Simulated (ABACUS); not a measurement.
# GaSb (F-43m) in ABACUS: a series of runs, part 2 of 2

ABACUS 3.10.1. The steps go on from the part before.

### Step 5. Single point, PBE (atoms moved at random, drawn with an rms of 0.05 Å)

INPUT

```
INPUT_PARAMETERS
suffix              GaSb
calculation         scf
basis_type          lcao
pseudo_dir          ./
orbital_dir         ./
symmetry            1
dft_functional      pbe
ecutwfc             100
pseudo_rcut         10
nspin               1
nbands              18
ks_solver           genelpa
smearing_method     fd
smearing_sigma      0.00367493
scf_thr             1e-07
scf_nmax            100
mixing_type         broyden
mixing_beta         0.7
cal_force           1
cal_stress          1
out_mul             1
```

STRU

```
ATOMIC_SPECIES
Sb 121.7600 Sb.upf
Ga 69.7230 Ga.upf

NUMERICAL_ORBITAL
Sb_confined-atom_8au_2s2p2d.orb
Ga_confined-atom_8au_2s2p2d.orb

LATTICE_CONSTANT
1.8897261246

LATTICE_VECTORS
0.0000000000 3.0590000000 3.0590000000
3.0590000000 0.0000000000 3.0590000000
3.0590000000 3.0590000000 0.0000000000

ATOMIC_POSITIONS
Direct

Sb
0.0
1
0.7494990000 0.7416860000 0.7524200000 1 1 1

Ga
0.0
1
-0.0028690000 0.0099860000 0.0012180000 1 1 1
```

KPT

```
K_POINTS
0
Gamma
8 8 8 0 0 0
```

Potentials or basis: PseudoDojo NC SR 0.4.1 PBE standard, DZP LCAO (the cutoffs set its grid).

The run is started by

```bash
> OMP_NUM_THREADS=1 mpirun -np 4 abacus > log
```

running log:

```text
ABACUS v3.10.1

               Atomic-orbital Based Ab-initio Computation at UStc

 ------------------------------------------------------------------------------------

 READING GENERAL INFORMATION
                           global_out_dir = OUT.GaSb/
                           global_in_card = INPUT
                               pseudo_dir = ./
                              orbital_dir = ./
                                    DSIZE = 4
                                    GSIZE = 1

 READING UNITCELL INFORMATION
                                    ntype = 2
                  lattice constant (Bohr) = 1.88973
              lattice constant (Angstrom) = 1

 READING ATOM TYPE 1
                               atom label = Sb
                      L=0, number of zeta = 2
                      L=1, number of zeta = 2
                      L=2, number of zeta = 2
             number of atom for this type = 1

 READING ATOM TYPE 2
                               atom label = Ga
                      L=0, number of zeta = 2
                      L=1, number of zeta = 2
                      L=2, number of zeta = 2
             number of atom for this type = 1

                        TOTAL ATOM NUMBER = 2
DIRECT COORDINATES
    atom                   x                   y                   z     mag                  vx                  vy                  vz
taud_Sb1            0.7494990000        0.7416860000        0.7524200000  0.0000        0.0000000000        0.0000000000        0.0000000000
taud_Ga1            0.9971310000        0.0099860000        0.0012180000  0.0000        0.0000000000        0.0000000000        0.0000000000

                          Volume (Bohr^3) = 386.336
                             Volume (A^3) = 57.249

 Lattice vectors: (Cartesian coordinate: in unit of a_0)
                   +0              +3.059              +3.059
               +3.059                  +0              +3.059
               +3.059              +3.059                  +0
 Reciprocal vectors: (Cartesian coordinate: in unit of 2 pi/a_0)
            -0.163452           +0.163452           +0.163452
            +0.163452           -0.163452           +0.163452
            +0.163452           +0.163452           -0.163452
 The esolver type has been set to : ksdft_lcao

                PAO radial cut off (Bohr) = 10

 Read in pseudopotential file is Sb.upf
                     pseudopotential type = NC
          exchange-correlation functional = PBE
                 nonlocal core correction = 1
                        valence electrons = 15
                                     lmax = 2
                           number of zeta = 3
                     number of projectors = 6
                           L of projector = 0
[... 5 lines left out ...]
                PAO radial cut off (Bohr) = 10

 Read in pseudopotential file is Ga.upf
                     pseudopotential type = NC
          exchange-correlation functional = PBE
                 nonlocal core correction = 1
                        valence electrons = 13
                                     lmax = 2
                           number of zeta = 3
                     number of projectors = 6
                           L of projector = 0
                           L of projector = 0
                           L of projector = 1
                           L of projector = 1
                           L of projector = 2
                           L of projector = 2
     initial pseudo atomic orbital number = 18

 SETUP THE ELECTRONS NUMBER
            electron number of element Sb = 15
      total electron number of element Sb = 15
[... 124 lines left out ...]
      30  0.00000000  0.50000000  0.00000000  0.0020      32
[... 230 further k points ...]

                               nkstot now = 260
[... K-POINTS DIRECT COORDINATES: 260 rows ...]

           k-point number in this process = 260
       minimum distributed K point number = 260
[... stars of the k points ...]

[... K-POINTS CARTESIAN COORDINATES: 260 rows ...]

[... K-POINTS DIRECT COORDINATES: 260 rows ...]

 SETUP PLANE WAVES FOR WAVE FUNCTIONS
     energy cutoff for wavefunc (unit:Ry) = 100
              fft grid for wave functions = [ 54, 54, 54 ]
                    number of plane waves = 7991
                         number of sticks = 517

 PARALLEL PW FOR WAVE FUNCTIONS
     PROC   COLUMNS(POT)             PW
        1            129           1998
        2            129           1998
        3            130           1999
        4            129           1996
 --------------- sum -------------------
        4            517           7991

 SET NONLOCAL PSEUDOPOTENTIAL PROJECTORS
 SET NONLOCAL PSEUDOPOTENTIAL PROJECTORS
 max number of nonlocal projetors among all species is 6

 -------------------------------------------
 SELF-CONSISTENT
 -------------------------------------------

 SETUP SEARCHING RADIUS FOR PROGRAM TO SEARCH ADJACENT ATOMS
                  longest orb rcut (Bohr) = 8
   longest nonlocal projector rcut (Bohr) = 2.14
                     search radius (Bohr) = 20.3
              searching radius is (Bohr)) = 20.3
         searching radius unit is (Bohr)) = 1.89
                         PeriodicBoundary = 1
                        Radius(unit:lat0) = 10.7
                                   glayer = [ 5, 5, 5 ]
                             glayer_minus = [ 4, 4, 4 ]

Find the coordinate range of the input atom(unit:lat0).
                                  min_tau = [ -24.4, -21.4, -21.4 ]
                                  max_tau = [ 29, 29.1, 29 ]
                                BoxNumber = [ 9, 9, 9 ]

 SETUP EXTENDED REAL SPACE GRID FOR GRID INTEGRATION
                          real space grid = [ 54, 54, 54 ]
                 big cell numbers in grid = [ 27, 27, 27 ]
             meshcell numbers in big cell = [ 2, 2, 2 ]
                        extended fft grid = [ 33, 33, 33 ]
                dimension of extened grid = [ 94, 94, 94 ]
                            UnitCellTotal = 125
              Atom number in sub-FFT-grid = 2
    Local orbitals number in sub-FFT-grid = 36
                                ParaV.nnr = 23814
                                 init_chg = atomic

 LCAO ALGORITHM --------------- ION=   1  ELEC=   1--------------------------------

 Density error is 0.030411847871
----------------------------------------------------------
     Energy           Rydberg                 eV
----------------------------------------------------------
 E_KohnSham     -334.8607207928      -4556.0138391694
 E_Harris       -334.9396752218      -4557.0880692858
 E_Fermi        0.6101141839         8.3010293313
----------------------------------------------------------
[... 80 lines left out ...]
 Density error is 4.27282606349e-08
----------------------------------------------------------
     Energy           Rydberg                 eV
----------------------------------------------------------
 E_KohnSham     -334.8623062803      -4556.0354108336
 E_KS(sigma->0) -334.8622906499      -4556.0351981709
 E_Harris       -334.8623085135      -4556.0354412170
 E_band         -17.9963494890       -244.8528962504
 E_one_elec     -165.2281069810      -2248.0437246950
 E_Hartree      100.9903487839       1374.0441864686
 E_xc           -87.3656081140       -1188.6700795850
 E_Ewald        -183.2589087084      -2493.3653676967
 E_entropy(-TS) -0.0000312608        -0.0004253255
 E_descf        0.0000000000         0.0000000000
 E_exx          0.0000000000         0.0000000000
 E_Fermi        0.6252807290         8.5073807643
----------------------------------------------------------

 charge density convergence is achieved
 final etot is -4556.0354108 eV
 EFERMI = 8.5073807643 eV

 STATE ENERGY(eV) AND OCCUPATIONS    NSPIN == 1
 1/260 kpoint (Cartesian) = 0.0000 0.0000 0.0000 (1603 pws)
       1       -20.5046     0.00390625
       2       -20.4906     0.00390625
       3       -20.4773     0.00390625
       4       -20.4601     0.00390625
       5       -20.4574     0.00390625
       6       -6.75983     0.00390625
[... 98 lines left out ...]
       5       -20.4575     0.00781250
       6       -6.76319     0.00781250
[... 10 lines left out ...]
      17        11.5256    4.75143e-29
      18        11.8976    2.79108e-32

[... levels at 254 further k points ...]

 correction force for each atom along direction 1 is 1.83058e-06
 correction force for each atom along direction 2 is -1.60455e-06
 correction force for each atom along direction 3 is -3.78238e-07
------------------------------------------------------------------------------------------
 TOTAL-FORCE (eV/Angstrom)
------------------------------------------------------------------------------------------
                       Sb1         0.4867660586        -0.1654388182         0.4559503961
                       Ga1        -0.4867660586         0.1654388182        -0.4559503961
------------------------------------------------------------------------------------------

----------------------------------------------------------------
 TOTAL-STRESS (KBAR)
----------------------------------------------------------------
        35.4029065596       -12.7316830623         4.2600335978
       -12.7316830623        36.1537518474       -13.6107290142
         4.2600335978       -13.6107290142        35.5050919099
----------------------------------------------------------------
 TOTAL-PRESSURE: 35.687250 KBAR

 --------------------------------------------
 !FINAL_ETOT_IS -4556.0354108336268837 eV
 --------------------------------------------
```

Hardware: 4 MPI ranks of Intel Xeon at 2.80GHz (Skylake/Cascade Lake), shared host.

What came out:

| Item | Value |
| --- | --- |
| Free energy | -4556.0354 eV |
| Pressure | 3.6 GPa |
| Largest force | 0.687 eV/Å |
| Band gap on the k mesh | 0.05 eV, direct |
| Mulliken charges | Sb +0.16; Ga -0.16 e |

Forces in eV/Å, atoms in the order of the input:
```
Sb   0.487 -0.165  0.456
Ga  -0.487  0.165 -0.456
```

Stress tensor (GPa, compression positive):
```
 3.54 -1.27  0.43
-1.27  3.62 -1.36
 0.43 -1.36  3.55
```

Levels at points of the mesh, in eV from the valence-band top:
```csv
k point,band 12,band 13,band 14,band 15,band 16,band 17
"(0.00, 0.00, 0.00)",-0.40,-0.12,0.00,0.05,2.53,2.64
"(0.50, 0.00, 0.00)",-6.48,-1.47,-1.13,0.27,3.39,3.87
"(0.00, 0.50, 0.00)",-6.76,-1.35,-1.21,0.43,3.60,3.82
"(0.50, 0.50, 0.00)",-6.93,-2.77,-2.66,0.80,1.24,8.63
"(0.00, 0.00, 0.50)",-6.50,-1.47,-1.13,0.28,3.39,3.87
"(0.50, 0.00, 0.50)",-6.95,-2.71,-2.71,0.84,1.20,8.70
"(0.00, 0.50, 0.50)",-6.93,-2.78,-2.66,0.80,1.25,8.63
"(0.50, 0.50, 0.50)",-6.32,-1.44,-1.20,0.17,3.41,3.75
```

Caveat: the atomic orbitals were generated for these runs and aren't a published set; Mulliken charges move with the basis; spin-orbit coupling is left out, which moves the levels of the heavy elements; the basis of atomic orbitals isn't converged, which shifts pressures, moduli and gaps.

### Step 6. Single point, PBE

INPUT is that of step 5.

STRU

```
ATOMIC_SPECIES
Sb 121.7600 Sb.upf
Ga 69.7230 Ga.upf

NUMERICAL_ORBITAL
Sb_confined-atom_8au_3s3p3d1f.orb
Ga_confined-atom_8au_3s3p3d1f.orb

LATTICE_CONSTANT
1.8897261246

LATTICE_VECTORS
0.0000000000 3.0590000000 3.0590000000
3.0590000000 0.0000000000 3.0590000000
3.0590000000 3.0590000000 0.0000000000

ATOMIC_POSITIONS
Direct

Sb
0.0
1
0.7500000000 0.7500000000 0.7500000000 1 1 1

Ga
0.0
1
0.0000000000 0.0000000000 0.0000000000 1 1 1
```

KPT is that of step 5.

Potentials or basis: PseudoDojo NC SR 0.4.1 PBE standard, TZDP LCAO (the cutoffs set its grid).

The run is started by

```bash
> OMP_NUM_THREADS=1 mpirun -np 4 abacus > log
```

Hardware: 4 MPI ranks of Intel Xeon at 2.80GHz (Skylake/Cascade Lake), shared host.

The run converged. Its results:

```
Free energy            : -4556.1610 eV
Pressure               : 2.8 GPa
Band gap on the k mesh : 0.09 eV, direct
Mulliken charges       : Sb -0.09; Ga +0.09 e
```

Levels at points of the mesh, in eV from the valence-band top:
```tsv
k point	band 10	band 11	band 12	band 13	band 14	band 15	band 16	band 17	band 18
(0.00, 0.00, 0.00)	-15.00	-11.45	0.00	0.00	0.00	0.09	2.81	2.81	2.81
(0.50, 0.50, 0.50)	-15.00	-9.86	-6.36	-1.15	-1.15	0.42	3.78	3.78	6.76
(0.50, 0.50, 0.00)	-15.00	-9.04	-6.81	-2.57	-2.57	0.93	1.28	8.80	8.80
```

Caveat: the atomic orbitals were generated for these runs and aren't a published set; Mulliken charges move with the basis; spin-orbit coupling is left out, which moves the levels of the heavy elements; the basis of atomic orbitals isn't converged, which shifts pressures, moduli and gaps.

### Step 7. Overview

```csv
task,level,potentials or basis,cell,k mesh,cutoff (eV),SCF threshold on the density,eigensolver,optimiser,force threshold,max steps,gap on the mesh (eV),pressure (GPa)
single point,PW91,"unnamed-code NC PBE, plane waves",as given,6 × 6 × 6,1102,1e-08,dav,-,-,-,none,2.3
relaxation of cell and atoms,PW91,"unnamed-code NC PBE, plane waves",relaxed,6 × 6 × 6,1102,1e-08,dav,ASE BFGS,0.03 eV/Å,60,none,0.0
single point,PBE,"PseudoDojo NC SR 0.4.1 PBE standard, DZP LCAO (the cutoffs set its grid)",as given,8 × 8 × 8,1361,1e-07,genelpa,-,-,-,0.16,3.4
single point,PBE,"PseudoDojo NC SR 0.4.1 PBE standard, DZP LCAO (the cutoffs set its grid)","atoms moved at random, drawn with an rms of 0.05 Å",8 × 8 × 8,1361,1e-07,genelpa,-,-,-,0.05,3.6
single point,PBE,"PseudoDojo NC SR 0.4.1 PBE standard, TZDP LCAO (the cutoffs set its grid)",as given,8 × 8 × 8,1361,1e-07,genelpa,-,-,-,0.09,2.8
```

Alike in all rows: no spin polarisation; smearing fermi-dirac 0.05 eV.

Caveats: the atomic orbitals were generated for these runs and aren't a published set (some runs); spin-orbit coupling is left out, which moves the levels of the heavy elements (some runs); the basis of atomic orbitals isn't converged, which shifts pressures, moduli and gaps (some runs); the potentials were made for another functional, which shifts forces and pressure (some runs); this crystal is a semiconductor, whose small gap the functional closes, so the metal is an error of the method (some runs).

Total energies depend on the potentials used, so only differences within one code and one set of settings carry meaning.

### Step 8. Comparison with measurements

Step 2. A measured gap of GaSb is 0.811 eV (direct; 4.2 K; a printed reference work, data compilation); the calculated 0.00 eV misses it by -0.81 eV. Spin-orbit coupling on Ga, Sb is left out. The value is that of PW91 on a finite k mesh, which can miss the band edges, without temperature or zero-point motion. Semilocal functionals fall short of measured gaps as a rule.

Step 4. Against the measured gap of GaSb, 0.811 eV (direct; 4.2 K; a printed reference work, data compilation), the calculated 0.16 eV is off by -0.65 eV. Spin-orbit coupling on Ga, Sb is left out. The value is that of PBE in an atomic basis (PseudoDojo NC SR 0.4.1 PBE standard, DZP LCAO (the cutoffs set its grid)), whose error adds to the functional's, on a finite k mesh, which can miss the band edges, without temperature or zero-point motion. Semilocal functionals fall short of measured gaps as a rule.

Step 6. Against the measured gap of GaSb, 0.811 eV (direct; 4.2 K; a printed reference work, data compilation), the calculated 0.09 eV is off by -0.72 eV. Spin-orbit coupling on Ga, Sb is left out. The value is that of PBE in an atomic basis (PseudoDojo NC SR 0.4.1 PBE standard, TZDP LCAO (the cutoffs set its grid)), whose error adds to the functional's, on a finite k mesh, which can miss the band edges, without temperature or zero-point motion. Semilocal functionals fall short of measured gaps as a rule.
